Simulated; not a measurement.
The cell is COD entry 1538157, as deposited and not checked against the literature; nothing was relaxed. It is an old determination, and later ones may differ.

An input for RbO₂: DFT, PBE, all-electron LAPW, scalar-relativistic.

```yaml
crystal:
  lattice:
    - [-2.126, 2.126, 3.522]
    - [2.126, -2.126, 3.522]
    - [2.126, 2.126, -3.522]
  atoms:
    - { symbol: Rb, position: [0.0, 0.0, 0.0] }
    - { symbol: O, position: [0.405, 0.405, 0.0] }
    - { symbol: O, position: [0.595, 0.595, 0.0] }
kpoints:
  mp_grid: { grid: [7, 7, 8] }
  band_path:
    path:
      - [0.0, 0.0, 0.0]
      - [0.0, 0.0, 0.5]
      - [0.25, 0.25, 0.25]
      - [0.0, 0.5, 0.0]
      - [0.0, 0.0, 0.0]
      - [0.5, 0.5, -0.5]
      - [0.3410935916, 0.6589064084, -0.3410935916]
      - [-0.3410935916, 0.3410935916, 0.3410935916]
      - [0.0, 0.0, 0.0]
    npoints: 8
scf:
  occupations: { method: fermi_dirac, width: 0.03 }
hamiltonian:
  xc: pbe
  pseudopotentials: { kind: all_electron, lapw: { basis_error: 0.001 } }
output:
  forces: true
  stress: true
  eigenvalues: true
  fatbands: true
  populations: true
  dos: { projected: true, de: 0.2, e_range: [-14, 8] }
```

Set-up and iterations as logged by the program (the results part is left out, to be predicted):

```
Warning: crystal.symmetry: narrowed to the stabiliser of the k-point mesh — unitary ops 16 → 4; excluded 12 operations that carry a point of the 7×7×8 mesh (shift [0, 0, 0]) off the mesh (the run samples exactly the mesh kpoints.mp_grid names, as under crystal.symmetry.detect: false, and its converged state has the mesh's symmetry, not the crystal's; ε∞, the Born charges and the force constants of a linear response (`dielectric:` by the response, `phonons.method: dfpt`) are averaged over those of the crystal's operations that the state keeps within a tolerance, where `mesh_tensors`, `unaveraged_element` or `gamma_mean_max_change_ev_ang2` stands beside them; a row that `dielectric.field_direction` solves alone is averaged likewise, with nothing beside; a Γ-centred mesh of equal divisions is mapped onto itself by every operation and keeps the whole group, as does a half-shifted one under kpoints.further_shifts: images)
Rb: projections on atomic orbitals take those of the free atom 1s2 2s2 2p6 3s2 3p6 3d10 4s2 4p6 5s1, of charge +0.00 (hamiltonian.pseudopotentials.projection_atoms)
O: projections on atomic orbitals take those of the free atom 1s2 2s2 2p4, of charge +0.00 (hamiltonian.pseudopotentials.projection_atoms)
LAPW: plane waves up to 13.905 Å⁻¹, error target 1.0e-3 eV per atom; small_component_spin mean_spin; O in spheres of 0.669 Å, 8 of its electrons in bands, Dirac shells []; Rb in spheres of 0.847 Å, 27 of its electrons in bands, Dirac shells []
Engine: dft
Pseudopotentials: kind: all_electron
Pseudopotential: Rb, LAPW, valence charge 27, Koelling and Harmon's equation, gaussian nucleus
Pseudopotential: O, LAPW, valence charge 8, Koelling and Harmon's equation, gaussian nucleus
Functional definition: PBE
  parameter kappa = 0.804
  parameter beta = 0.06672455060314922
  exchange = pbe_x(kappa = kappa, mu = beta*pi^2/3)
  correlation = pbe_c(beta = beta)
Crystal: 3 atoms, lattice volume = 63.676 Å³
Basis set: ecut = 736.6805869517719 eV, 2927 PW (Γ), FFT grids on a1+a3, a2+a3, a3, exchange–correlation at level 2
Bands: 26, of which v1, the nominal top of the filled ones, is band 22 counted from 1 (21 counted from 0)
Symmetry: 4 space group operations
k-points: 116 of 392
Non-local potential: Rb, projectors of the file, none
Non-local potential: O, projectors of the file, none
Initial density: superposition of atomic densities (chi_scale 0.1, normalization cell, long waves kept (reshape's long-wave potential 0.00 eV rms))
Initial wavefunctions: plane waves of lowest kinetic energy (no species holds an atomic orbital)
Functional: x = pbe(κ = 0.804, μ = 0.2195149727645171), c = pbe(β = 0.06672455060314922)
iter 1 solved again at ethr=4.92e-3 eV; its pass at ethr=1.00e-1 eV (dr2=2.12e0 eV) is discarded
SCF iter   1: F=—  HF=-85217.715933 eV  |F-HF|=—  |Δ(HF+E_count)|=         —  Δρ=5.94e-2  dr2=2.11e0  ethr=4.92e-3  ⟨swp⟩=2.0  Hψ=20105  notcnv=0
SCF iter   2: F=—  HF=-85216.562144 eV  |F-HF|=—  |Δ(HF+E_count)|=    1.15e0  Δρ=1.75e-1  dr2=1.88e0  ethr=4.91e-3  ⟨swp⟩=3.1  Hψ=9313  notcnv=0
SCF iter   3: F=—  HF=-85216.294421 eV  |F-HF|=—  |Δ(HF+E_count)|=   2.68e-1  Δρ=1.04e-1  dr2=8.30e-1  ethr=4.37e-3  ⟨swp⟩=3.0  Hψ=7859  notcnv=0
SCF iter   4: F=—  HF=-85216.597384 eV  |F-HF|=—  |Δ(HF+E_count)|=   3.03e-1  Δρ=3.50e-2  dr2=5.41e-1  ethr=1.93e-3  ⟨swp⟩=3.0  Hψ=8840  notcnv=0
SCF iter   5: F=—  HF=-85216.619934 eV  |F-HF|=—  |Δ(HF+E_count)|=   2.26e-2  Δρ=2.33e-2  dr2=1.38e-1  ethr=1.26e-3  ⟨swp⟩=3.0  Hψ=9046  notcnv=0
iter 6 solved again at ethr=2.08e-5 eV; its pass at ethr=3.21e-4 eV (dr2=8.95e-3 eV) is discarded
SCF iter   6: F=—  HF=-85216.700370 eV  |F-HF|=—  |Δ(HF+E_count)|=         —  Δρ=7.56e-3  dr2=8.94e-3  ethr=2.08e-5  ⟨swp⟩=2.0  Hψ=15546  notcnv=0
the basis was enlarged: its passes take 114.2 KiB over the memory plan, 1 of 1 planned eigensolver slots
SCF iter   7: F=—  HF=-85216.779735 eV  |F-HF|=—  |Δ(HF+E_count)|=   7.94e-2  Δρ=3.25e-3  dr2=8.57e-3  ethr=2.08e-5  ⟨swp⟩=3.1  Hψ=9637  notcnv=0
SCF iter   8: F=—  HF=-85216.794200 eV  |F-HF|=—  |Δ(HF+E_count)|=   1.45e-2  Δρ=1.00e-3  dr2=1.93e-4  ethr=1.99e-5  ⟨swp⟩=3.0  Hψ=8849  notcnv=0
SCF iter   9: F=—  HF=-85216.795634 eV  |F-HF|=—  |Δ(HF+E_count)|=   1.43e-3  Δρ=4.15e-4  dr2=5.48e-5  ethr=4.48e-7  ⟨swp⟩=3.0  Hψ=8422  notcnv=0
SCF iter  10: F=—  HF=-85216.795702 eV  |F-HF|=—  |Δ(HF+E_count)|=   6.84e-5  Δρ=1.16e-4  dr2=4.66e-6  ethr=1.27e-7  ⟨swp⟩=3.0  Hψ=8292  notcnv=0
SCF iter  11: F=—  HF=-85216.795732 eV  |F-HF|=—  |Δ(HF+E_count)|=   3.01e-5  Δρ=5.36e-5  dr2=5.56e-7  ethr=1.08e-8  ⟨swp⟩=3.0  Hψ=8444  notcnv=0
SCF iter  12: F=-85216.795737 eV  HF=-85216.795737 eV  |F-HF|=1.65e-7  |Δ(HF+E_count)|=   4.50e-6  Δρ=6.71e-6  dr2=1.42e-8  ethr=1.29e-9  ⟨swp⟩=3.0  Hψ=8708  notcnv=0
```

**Question.** What pressure will this run report?

**Answer.** -0.43 GPa (positive in compression).

**Question.** How large will the largest force be?

**Answer.** 0.219 eV/Å.

**Question.** Is there a band gap?

**Answer.** none: with an odd electron count and no spin polarisation the bands can't all be full, a metal in this set-up (spin order or a larger cell could open a gap).

Time and hardware: the run behind this (3 atoms in its input) needed 4.5 min of wall time on one thread (processor not recorded). The program was a development build.
